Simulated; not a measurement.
Input and command of a calculation (plane waves; scalar-relativistic PAW potentials unless the input names others):

```yaml
crystal:
  lattice:
    - [3.2347140808, 0.0, 0.0]
    - [-1.6173570404, 2.8013445679, 0.0]
    - [0.0, 0.0, 5.1649135188]
  atoms:
    - { symbol: Zr, position: [0.3333333333, 0.6666666667, 0.25] }
    - { symbol: Zr, position: [0.6666666667, 0.3333333333, 0.75] }
basis:
  ecutwfc: 420
kpoints:
  mp_grid: { grid: [18, 18, 8] }
hamiltonian:
  xc: pbe
  hubbard: { sites: [{ species: Zr, l: f, u_eff: 30.0 }] }
scf:
  occupations: { method: gaussian, width: 0.1 }
  max_iter: 80
output:
  forces: true
  eigenvalues: true
  stress: true
relax:
  adjacent_minimum: "off"
  f_tol: 0.005
  max_steps: 80
  cell: { stress_tol: 0.05 }
```

```bash
dft run input.yaml --threads 2 --pin off --max-ram 5120MiB --backend cpu --events-out ev --progress --plain --runs-dir out
```

Question: Will this input run?

Answer: The program refuses it, because of a U on a shell that isn't there (hamiltonian.hubbard: not typed → {"sites": [{"species": "Zr", "l": "f", "u_eff": 30.0}]}). Without that key it is accepted.

Abridged log:
```
Error: inconsistent input (hamiltonian.hubbard.sites[].l, hamiltonian.hubbard.sites[].shell): the file of Zr doesn't list 4f, and it can't be added: PBE doesn't bind the shell 4f of the free atom, whose level lies at +1.03 eV. Type an atom or ion with it (hamiltonian.pseudopotentials.projection_atoms), take another file or name another shell
```